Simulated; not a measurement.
Al-27 quadrupole couplings across 5 crystals

Computed with an electronic-structure code: DFT, PBE, plane waves and PAW, scalar-relativistic, 420 eV cutoff. Q = 146.6 mb (Pyykkö 2018), I = 5/2. The cells come from the COD and the Materials Project (computed, not necessarily observed phases), with the atoms as given or relaxed (PBE, cell held). Spin–orbit coupling is left out. At most two sites a crystal are listed; metals, magnetic cells and gradients under 0.03 × 10²¹ V/m² (0.12 where the gap is under 1 eV) that symmetry doesn't force to zero are left out, and those under about 0.1 are uncertain even in sign.

```csv
crystal,space group,first shell of Al,C_Q (MHz),η
CaAl2SiO6,P2_1/c,4 O at 1.74–1.80 Å,-3.58,0.91
KAlH4,Pnma,4 H at 1.63 Å,?,?
LiAlSi2H2O7,P1,4 O at 1.73–1.77 Å,-3.17,0.36
LiAlSi2H2O7,P1,4 O at 1.73–1.78 Å,-3.25,0.47
Na4BeAlSi4ClO12,I-4,4 O at 1.76 Å,-1.45,0.00
Al2O3,R-3c,6 O at 1.87–1.99 Å,?,?
CaAl2SiO6,P2_1/c,6 O at 1.82–2.14 Å,3.14,0.49
```

Q: Estimate the withheld values.

A: KAlH4 (4 H at 1.63 Å): C_Q = -1.33 MHz, η = 0.66; Al2O3 (6 O at 1.87–1.99 Å): C_Q = 1.90 MHz, η = 0.00.

By the number of first neighbours, |C_Q| spans 1.3 to 3.6 MHz with 4, 1.9 to 3.1 MHz with 6.

Where η is near 1 the sign of C_Q means little.

Cost: 5 timed runs behind this (inputs of 10 to 40 atoms) needed 7.4 s to 6.6 min of wall time each (median 52 s), on 1 to 4 threads of various Intel Xeon processors. Launch command of the longest: `dft run input.yaml --threads 1 --pin off --max-ram 3072MiB --backend cpu --events-out ev --progress --plain --runs-dir out`. The hosts were shared, and the program was a development build.
